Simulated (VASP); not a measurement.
CuCl2 under changes of volume

One of the cells (28.583 Å³/atom); the others are scaled copies at fixed shape and fractional positions:

```
CELL_PARAMETERS angstrom
4.45306 0.00000 0.00000
0.00000 4.45306 0.00000
0.00000 0.00000 4.32430
ATOMIC_POSITIONS crystal
Cu 0.00000 0.00000 0.00000
Cl 0.00000 0.50000 0.00000
Cl 0.50000 0.00000 0.00000
```

Measurements of this composition are mostly on another form, of space group No. 12.

- Program: VASP 6.6.1
- Functional: PBEsol
- Potentials or basis: VASP PAW PBE potentials, release 64 (Cu, Cl)
- Cutoff: 520 eV
- k mesh: 6 × 6 × 6
- Occupations: fermi-dirac, width 0.05 eV
- Spin: no spin polarisation

```tsv
volume (Å³/atom)	energy over the lowest point (meV/atom)	pressure (GPa)
27.440	?	?
28.012	1.62	0.9
28.583	0.00	0.2
29.155	1.17	-0.6
29.727	4.80	-1.4
```

Task: What does the run at 27.440 Å³/atom give?

Result: Energy over the lowest point 6.37 meV/atom; pressure 1.8 GPa.

Worked out: A Birch-Murnaghan fit of order 2 (a polynomial in V^(-2/3)) to the other rows has its minimum at 28.62 Å³/atom with B0 = V·E''(V) = 38 GPa at fixed shape and positions, which overstates the stiffness. It gives 6.27 meV/atom at 27.440 Å³/atom, against the run's 6.37, and -dE/dV = 1.8 GPa, against 1.8.

Energies are extrapolated to zero smearing.

Caveats: the PAW data sets were made with another functional, which shifts forces and pressure a little; this functional lacks dispersion, which binds the layers, so the pressure and a relaxed spacing across them are unreliable; an odd number of electrons without spin polarisation forces a metal; a magnetic or distorted state may lie lower; the run has no spin polarisation.

Run times: 5 timed runs behind this (PBEsol equation of state; inputs of 3 atoms) took 26 to 41 s of wall time each (median 30 s), on one MPI rank of Intel Xeon 6975P-C (Granite Rapids). Launch command: `mpirun -np 1 vasp_std > vasp.out`. The hosts were shared with other jobs, which can slow a run.
